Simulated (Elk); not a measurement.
**NaCl in Elk: the effect of functional**

The system is NaCl.

```
Cl Na
1.0
     3.50219    0.00000    0.00000
     0.00000    3.50219    0.00000
     0.00000    0.00000    3.50219
Cl Na
1 1
Direct
  0.50000 0.50000 0.50000
  0.00000 0.00000 0.00000
```

Measurements of this composition are mostly on another form, of space group No. 225.

Alike in all runs:

| Property | Result |
| --- | --- |
| Program | Elk 11.2.3 (patched build) |
| Task | band structure |
| Potentials or basis | APW+lo |
| rgkmax | 8 |
| k mesh | 8 × 8 × 8 |
| Occupations | fermi-dirac, width 0.05 eV |
| Spin | no spin polarisation |

Task: One run gave: gap on the mesh 3.85 eV. Which functional did it use?
A. PBEsol
B. TB-mBJ
C. LDA

Result: A.

| functional | gap on the mesh (eV) |
| --- | --- |
| LDA | 3.61 |
| PBEsol | 3.85 |
| TB-mBJ | 7.57 |

Caveats: this is a model potential without an energy functional, so only levels have meaning (some runs).

Wall-clock times with 2 atoms in the input: LDA band structure, 10 s; PBEsol band structure, 11 s; TB-mBJ band structure, 45 s. They ran on 2 threads of Arm Neoverse V2. Launch command: `OMP_NUM_THREADS=2 elk`. Each time covers all that its run computed. The hosts were shared, so the times are rough.
